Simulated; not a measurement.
GdPd3:

```
Gd Pd
1.0
     4.08000    0.00000    0.00000
     0.00000    4.08000    0.00000
     0.00000    0.00000    4.08000
Gd Pd
1 3
Direct
  0.00000 0.00000 0.00000
  0.50000 0.50000 0.00000
  0.50000 0.00000 0.50000
  0.00000 0.50000 0.50000
```

Base run:

| Quantity | Value |
| --- | --- |
| Program | unnamed code |
| Functional | PBEsol |
| Potentials or basis | all-electron LAPW, scalar-relativistic |
| Cutoff | 234 eV |
| Density cutoff | 937 eV |
| Basis error allowed | 0.002 eV/atom |
| k mesh | 7 × 7 × 7 |
| Occupations | fermi-dirac, width 0.05 eV |
| Spin | collinear spin, ferromagnetic start |
| Starting moments | [7.0, 0.0, 0.0, 0.0] μB |

Its results: pressure -0.8 GPa; net moment 7.05 μB per cell; site moments Gd +6.97; Pd +0.01 μB.

Q: The run is repeated on the same cell with these changes: functional from PBEsol to r2SCAN. What comes out?

A: Pressure 3.5 GPa; net moment 7.06 μB per cell; site moments Gd +7.05; Pd -0.02 μB.

Caveats: an open f shell can end in a state above the lowest.

Not every run made on this cell is shown here.

Wall-clock times with 4 atoms in the input: PBEsol band structure, 30 s; r2SCAN band structure, 43 s. They ran on 4 threads of Arm Neoverse V1. Each time covers all that its run computed. The hosts were shared, and the program was a development build.
